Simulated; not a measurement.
**BaGeF6: consecutive steps of a trajectory**

The calculation used DFT PBE, scalar-relativistic, plane waves, PAW. Cutoff 420 eV, shifted (0.5, 0.5, 0.5 steps) 2×2×2 k-points, Fermi–Dirac smearing of 0.16 eV. The mesh is coarse. No spin polarisation.

16 atoms, starting at 1.06 times the perfect crystal's volume (space group R-3m, the cell as given, not relaxed at this level); constant energy, velocities drawn at 1800 K, fixed cell; 51 steps of 4 fs. The run is short and not equilibrated. The time step is on the long side.

Positions in Å, velocities in 0.01 Å/fs, forces in eV/Å; dE is the potential energy from the first frame shown.

```xyz
16
Lattice="-3.7173 -2.1462 4.8285 3.7173 -2.1462 4.8285 0.0000 4.2924 4.8285" Properties=species:S:1:pos:R:3:v100:R:3:forces:R:3 pbc="T T T" time_fs=136.00 dE_eV=0.0000 T_K=1001
Ba    0.1533   -0.0479    3.6369   -0.1673    0.2437   -0.1418   -0.5785    0.5298   -0.0401
Ba   -0.1944    0.1063   10.8611    0.0527   -0.1164    0.3746    0.4277   -0.2409    0.1579
Ge    0.0467   -0.0481    0.0014    0.4240    0.0353    0.1096   -2.8331    1.6921   -1.3843
Ge    0.1193    0.0402    7.2634    0.0088   -0.1868   -0.1507   -2.2787   -1.1916    0.0714
F    -0.0835    2.8284    3.7508   -0.7511   -0.4414   -0.0703   -0.4620   -1.2006   -0.1757
F    -0.1622   -1.4770    6.1853    0.4586   -0.1520   -1.2342    0.9553   -0.5880    0.7430
F    -2.5342   -1.7064    3.5490    0.6645    1.1690   -0.5196    0.8968    1.1257   -0.1819
F     1.4016    0.3984    5.9632   -0.1332   -0.2609   -0.5168   -0.1983    0.6238    1.5419
F     2.3302   -1.4044    3.7097   -0.9151   -0.5330   -1.8553    0.9678   -0.5417    0.4212
F    -1.1630    0.5678    6.0102   -0.2828    0.5550   -0.2827    0.4422    1.0261    0.8320
F     0.0355    1.6364    8.2471    0.9486   -0.3396    1.0683    0.2788   -1.4986   -0.7541
F     0.0529   -2.7792   10.5869   -0.2464    0.2957    1.3970   -0.1886    0.2082   -0.0857
F     1.0797   -0.7855    8.6752   -0.0445   -0.5901   -0.6754    0.0626    0.7960   -1.7238
F    -2.5265    1.6190   10.8342    0.1115    0.1280    0.0258    2.6275   -1.5954    1.1221
F    -1.3624   -0.6363    8.4033    0.0625    0.4317    0.3756    0.8557    0.7380   -0.5818
F     2.5945    1.3466   10.8210   -0.6989   -0.6038    0.7619   -0.9753    0.1172    0.0379
16
Lattice="-3.7173 -2.1462 4.8285 3.7173 -2.1462 4.8285 0.0000 4.2924 4.8285" Properties=species:S:1:pos:R:3:v100:R:3:forces:R:3 pbc="T T T" time_fs=140.00 dE_eV=-0.0434 T_K=1023
Ba    0.1463   -0.0378    3.6312   -0.1842    0.2570   -0.1426   -0.6245    0.4184   -0.0169
Ba   -0.1921    0.1015   10.8762    0.0658   -0.1230    0.3770    0.5055   -0.2329    0.0123
Ge    0.0606   -0.0449    0.0043    0.2680    0.1195    0.0350   -3.0388    1.4759   -1.4231
Ge    0.1172    0.0315    7.2574   -0.1107   -0.2453   -0.1491   -2.2205   -1.0085   -0.0110
F    -0.1154    2.8058    3.7473   -0.8083   -0.6007   -0.0701   -0.1008   -0.3673    0.1771
F    -0.1399   -1.4855    6.1389    0.6288   -0.2409   -1.0652    0.7203   -0.2876    0.9205
F    -2.5040   -1.6551    3.5275    0.7658    1.3368   -0.4829    0.1010    0.5268    0.5428
F     1.3954    0.3905    5.9488   -0.1745   -0.1273   -0.2019   -0.2080    0.6908    1.5577
F     2.2975   -1.4279    3.6372   -0.6715   -0.6355   -1.7300    1.4306   -0.4672    0.8121
F    -1.1725    0.5941    6.0022   -0.1747    0.7337   -0.0952    0.6219    0.7325    1.0138
F     0.0746    1.6168    8.2867    0.9873   -0.6496    0.8953    0.1025   -1.5535   -0.9487
F     0.0423   -2.7665   10.6424   -0.2861    0.2770    1.3315   -0.2021   -0.3928   -0.5588
F     1.0782   -0.8058    8.6412   -0.0284   -0.4382   -1.0120    0.0959    0.7002   -1.5902
F    -2.5114    1.6177   10.8398    0.6028   -0.1800    0.2201    2.2101   -1.4374    0.7916
F    -1.3564   -0.6160    8.4159    0.2302    0.5714    0.2430    0.7956    0.6379   -0.7239
F     2.5626    1.3229   10.8517   -0.8172   -0.5345    0.7094   -0.1886    0.5649   -0.5552
16
Lattice="-3.7173 -2.1462 4.8285 3.7173 -2.1462 4.8285 0.0000 4.2924 4.8285" Properties=species:S:1:pos:R:3:v100:R:3:forces:R:3 pbc="T T T" time_fs=144.00 dE_eV=-0.0555 T_K=1029
Ba    0.1386   -0.0273    3.6255   -0.2016    0.2668   -0.1426   -0.6200    0.2764    0.0174
Ba   -0.1892    0.0964   10.8913    0.0811   -0.1296    0.3749    0.5861   -0.2334   -0.1570
Ge    0.0681   -0.0385    0.0042    0.1163    0.1861   -0.0308   -2.6704    1.0327   -1.0561
Ge    0.1104    0.0206    7.2514   -0.2247   -0.2929   -0.1523   -2.0678   -0.7826   -0.1067
F    -0.1481    2.7803    3.7452   -0.7952   -0.6049   -0.0034    0.2294    0.3264    0.4794
F    -0.1118   -1.4963    6.1001    0.7496   -0.2727   -0.8677    0.4683   -0.0247    1.0239
F    -2.4730   -1.5995    3.5104    0.7230    1.3911   -0.3148   -0.5219    0.0078    1.1125
F     1.3876    0.3882    5.9470   -0.2131    0.0187    0.1036   -0.1727    0.7467    1.4501
F     2.2764   -1.4553    3.5713   -0.3536   -0.7154   -1.5342    1.6987   -0.3193    1.1152
F    -1.1770    0.6265    6.0025   -0.0397    0.8516    0.1165    0.7079    0.4282    1.0707
F     0.1145    1.5845    8.3187    0.9901   -0.9515    0.6923   -0.0752   -1.4182   -1.0506
F     0.0300   -2.7570   10.6934   -0.3207    0.1489    1.1825   -0.1388   -0.8678   -0.9082
F     1.0774   -0.8205    8.5942    0.0025   -0.3160   -1.3081    0.2083    0.5032   -1.3249
F    -2.4783    1.6046   10.8518    0.9586   -0.4317    0.3088    1.2922   -1.0406    0.0811
F    -1.3440   -0.5906    8.4227    0.3745    0.6843    0.0885    0.6255    0.4738   -0.7972
F     2.5292    1.3038   10.8778   -0.7906   -0.3866    0.5565    0.4503    0.8912   -0.9495
16
Lattice="-3.7173 -2.1462 4.8285 3.7173 -2.1462 4.8285 0.0000 4.2924 4.8285" Properties=species:S:1:pos:R:3:v100:R:3:forces:R:3 pbc="T T T" time_fs=148.00 dE_eV=-0.0263 T_K=1015
Ba    0.1302   -0.0165    3.6198   -0.2183    0.2724   -0.1415   -0.5637    0.1189    0.0592
Ba   -0.1856    0.0911   10.9062    0.0988   -0.1363    0.3679    0.6735   -0.2458   -0.3428
Ge    0.0699   -0.0300    0.0019   -0.0111    0.2280   -0.0738   -2.1270    0.5428   -0.5625
Ge    0.0992    0.0080    7.2452   -0.3284   -0.3272   -0.1618   -1.8374   -0.5086   -0.2531
F    -0.1790    2.7574    3.7470   -0.7207   -0.4908    0.1139    0.5044    0.7964    0.6761
F    -0.0800   -1.5073    6.0695    0.8189   -0.2574   -0.6569    0.2149    0.1753    1.0519
F    -2.4462   -1.5438    3.5023    0.5747    1.3520   -0.0519   -0.9387   -0.3927    1.4760
F     1.3784    0.3920    5.9571   -0.2402    0.1751    0.3756   -0.0932    0.7933    1.2275
F     2.2692   -1.4852    3.5144    0.0025   -0.7611   -1.2800    1.8068   -0.1308    1.3879
F    -1.1757    0.6623    6.0116    0.1026    0.9106    0.3284    0.6929    0.1528    1.0152
F     0.1538    1.5406    8.3421    0.9593   -1.2075    0.4782   -0.2284   -1.1025   -1.0573
F     0.0166   -2.7546   10.7370   -0.3394   -0.0584    0.9739   -0.0452   -1.1733   -1.1454
F     1.0784   -0.8311    8.5365    0.0655   -0.2450   -1.5372    0.4121    0.1954   -0.9302
F    -2.4347    1.5831   10.8645    1.1183   -0.5950    0.2520    0.2801   -0.5672   -0.6405
F    -1.3265   -0.5613    8.4230    0.4730    0.7574   -0.0725    0.3438    0.2453   -0.7876
F     2.4994    1.2920   10.8962   -0.6529   -0.1843    0.3408    0.9053    1.1006   -1.1745
16
Lattice="-3.7173 -2.1462 4.8285 3.7173 -2.1462 4.8285 0.0000 4.2924 4.8285" Properties=species:S:1:pos:R:3:v100:R:3:forces:R:3 pbc="T T T" time_fs=152.00 dE_eV=0.0199 T_K=993
Ba    0.1211   -0.0055    3.6142   -0.2329    0.2736   -0.1392   -0.4737   -0.0325    0.1032
Ba   -0.1813    0.0855   10.9207    0.1191   -0.1436    0.3556    0.7712   -0.2724   -0.5368
Ge    0.0672   -0.0203   -0.0017   -0.1119    0.2453   -0.0932   -1.6672    0.1094   -0.1659
Ge    0.0841   -0.0056    7.2385   -0.4176   -0.3462   -0.1811   -1.5205   -0.2069   -0.4715
F    -0.2058    2.7410    3.7543   -0.5958   -0.3037    0.2602    0.7249    1.0455    0.7639
F    -0.0463   -1.5169    6.0475    0.8376   -0.2086   -0.4480   -0.0316    0.3044    1.0050
F    -2.4270   -1.4913    3.5062    0.3597    1.2427    0.2658   -1.1774   -0.6835    1.6513
F     1.3684    0.4023    5.9771   -0.2469    0.3401    0.5925    0.0268    0.8308    0.9081
F     2.2766   -1.5162    3.4689    0.3662   -0.7663   -0.9714    1.7741    0.0792    1.6498
F    -1.1688    0.6993    6.0288    0.2313    0.9195    0.5186    0.5744   -0.0654    0.8579
F     0.1913    1.4879    8.3569    0.9023   -1.3826    0.2733   -0.3324   -0.6216   -0.9591
F     0.0028   -2.7617   10.7713   -0.3392   -0.3096    0.7271    0.0478   -1.3000   -1.2842
F     1.0827   -0.8401    8.4712    0.1779   -0.2463   -1.6761    0.6942   -0.2086   -0.4372
F    -2.3889    1.5570   10.8720    1.0905   -0.6670    0.0712   -0.5534   -0.1413   -1.1394
F    -1.3062   -0.5300    8.4169    0.5029    0.7774   -0.2210   -0.0493   -0.0483   -0.6745
F     2.4769    1.2891   10.9051   -0.4399    0.0505    0.0925    1.1920    1.2111   -1.2704
16
Lattice="-3.7173 -2.1462 4.8285 3.7173 -2.1462 4.8285 0.0000 4.2924 4.8285" Properties=species:S:1:pos:R:3:v100:R:3:forces:R:3 pbc="T T T" time_fs=156.00 dE_eV=0.0415 T_K=983
Ba    0.1116    0.0054    3.6087   -0.2448    0.2709   -0.1358   -0.3776   -0.1569    0.1421
Ba   -0.1761    0.0796   10.9347    0.1422   -0.1517    0.3378    0.8720   -0.3089   -0.7301
Ge    0.0610   -0.0103   -0.0056   -0.1922    0.2416   -0.0955   -1.3521   -0.2486    0.0780
Ge    0.0658   -0.0197    7.2307   -0.4863   -0.3500   -0.2128   -1.0650    0.0630   -0.7244
F    -0.2267    2.7331    3.7678   -0.4308   -0.0859    0.4145    0.8997    1.0989    0.7554
F    -0.0130   -1.5240    6.0337    0.8074   -0.1403   -0.2557   -0.2652    0.3681    0.8881
F    -2.4174   -1.4444    3.5236    0.1111    1.0835    0.6032   -1.2702   -0.8834    1.6705
F     1.3586    0.4192    6.0045   -0.2265    0.5113    0.7378    0.1740    0.8548    0.5229
F     2.2985   -1.5465    3.4367    0.7108   -0.7276   -0.6119    1.6183    0.3024    1.8897
F    -1.1572    0.7358    6.0530    0.3256    0.8921    0.6674    0.3541   -0.2038    0.6066
F     0.2260    1.4300    8.3640    0.8309   -1.4474    0.0997   -0.3707   -0.0160   -0.7506
F    -0.0105   -2.7793   10.7952   -0.3216   -0.5686    0.4616    0.1253   -1.2499   -1.3297
F     1.0926   -0.8508    8.4024    0.3487   -0.3327   -1.7134    0.9873   -0.6416    0.0699
F    -2.3475    1.5298   10.8702    0.9199   -0.6624   -0.1847   -1.1264    0.1862   -1.3793
F    -1.2862   -0.4991    8.4053    0.4435    0.7319   -0.3346   -0.5359   -0.3993   -0.4441
F     2.4642    1.2960   10.9036   -0.1834    0.2990   -0.1651    1.3324    1.2352   -1.2651
16
Lattice="-3.7173 -2.1462 4.8285 3.7173 -2.1462 4.8285 0.0000 4.2924 4.8285" Properties=species:S:1:pos:R:3:v100:R:3:forces:R:3 pbc="T T T" time_fs=160.00 dE_eV=0.0026 T_K=1004
Ba    0.1016    0.0162    3.6033   -0.2543    0.2653   -0.1314   -0.2997   -0.2407    0.1676
Ba   -0.1699    0.0734   10.9478    0.1679   -0.1609    0.3147    0.9548   -0.3443   -0.9102
Ge    0.0519   -0.0009   -0.0093   -0.2583    0.2203   -0.0882   -1.1360   -0.5530    0.1979
Ge    0.0452   -0.0336    7.2215   -0.5250   -0.3427   -0.2558   -0.3919    0.2140   -0.8942
F    -0.2402    2.7342    3.7875   -0.2343    0.1246    0.5580    1.0348    0.9736    0.6573
F     0.0183   -1.5281    6.0271    0.7318   -0.0643   -0.0932   -0.4795    0.3804    0.7119
F    -2.4181   -1.4047    3.5545   -0.1429    0.8918    0.9309   -1.2313   -1.0040    1.5557
F     1.3503    0.4432    6.0361   -0.1763    0.6849    0.8029    0.3207    0.8542    0.1176
F     2.3335   -1.5744    3.4199    1.0126   -0.6422   -0.2097    1.3535    0.5378    2.0700
F    -1.1427    0.7707    6.0822    0.3660    0.8465    0.7567    0.0428   -0.2457    0.2731
F     0.2577    1.3721    8.3649    0.7583   -1.3857   -0.0222   -0.3434    0.6236   -0.4488
F    -0.0229   -2.8072   10.8083   -0.2903   -0.7987    0.1977    0.1830   -1.0154   -1.2686
F     1.1106   -0.8667    8.3342    0.5670   -0.4971   -1.6592    1.1624   -0.9774    0.4637
F    -2.3153    1.5040   10.8572    0.6585   -0.6026   -0.4679   -1.4469    0.4030   -1.4093
F    -1.2707   -0.4714    8.3902    0.2819    0.6123   -0.3915   -1.0553   -0.7780   -0.1160
F     2.4622    1.3130   10.8919    0.0872    0.5435   -0.4122    1.3317    1.1717   -1.1677
```

Task: What is the next frame?

Result:
```xyz
16
Lattice="-3.7173 -2.1462 4.8285 3.7173 -2.1462 4.8285 0.0000 4.2924 4.8285" Properties=species:S:1:pos:R:3:v100:R:3:forces:R:3 pbc="T T T" time_fs=164.00 dE_eV=-0.1125 T_K=1062
Ba    0.0912    0.0266    3.5981   -0.2621    0.2580   -0.1267   -0.2526   -0.2781    0.1713
Ba   -0.1626    0.0668   10.9598    0.1952   -0.1709    0.2870    0.9902   -0.3652   -1.0583
Ge    0.0403    0.0073   -0.0126   -0.3133    0.1835   -0.0767   -0.9337   -0.8323    0.2362
Ge    0.0238   -0.0471    7.2103   -0.5217   -0.3317   -0.3017    0.5172    0.1987   -0.8330
F    -0.2454    2.7431    3.8125   -0.0145    0.2916    0.6719    1.1294    0.6708    0.4642
F     0.0456   -1.5291    6.0262    0.6153    0.0106    0.0291   -0.6675    0.3573    0.4922
F    -2.4288   -1.3731    3.5980   -0.3748    0.6840    1.2220   -1.0516   -1.0419    1.3106
F     1.3445    0.4740    6.0687   -0.1005    0.8540    0.7893    0.4253    0.8112   -0.2512
F     2.3795   -1.5979    3.4199    1.2497   -0.5076    0.2166    0.9809    0.7879    2.1275
F    -1.1279    0.8035    6.1136    0.3372    0.8021    0.7732   -0.3262   -0.1913   -0.1110
F     0.2867    1.3192    8.3622    0.6954   -1.2053   -0.0789   -0.2767    1.1524   -0.1098
F    -0.0338   -2.8432   10.8110   -0.2489   -0.9600   -0.0396    0.2238   -0.5726   -1.0674
F     1.1380   -0.8906    8.2697    0.7963   -0.7067   -1.5460    1.0952   -1.0857    0.6509
F    -2.2948    1.4816   10.8327    0.3551   -0.5100   -0.7413   -1.5402    0.5087   -1.2826
F    -1.2637   -0.4501    8.3740    0.0241    0.4194   -0.3803   -1.4819   -1.1213    0.2260
F     2.4711    1.3395   10.8706    0.3411    0.7642   -0.6288    1.1682    1.0015   -0.9655
```

Wall-clock times with 16 atoms in the input: PBE single point, 4.5 s; PBE dynamics run, 3.4 min. They ran on 4 threads (processor not recorded). Launch command: `dft run input.yaml --threads 4 --pin off --max-ram 5120MiB --backend cpu --events-out ev --progress --plain --runs-dir out`. The times give a sense of scale, and aren't a controlled comparison. The program was a development build.
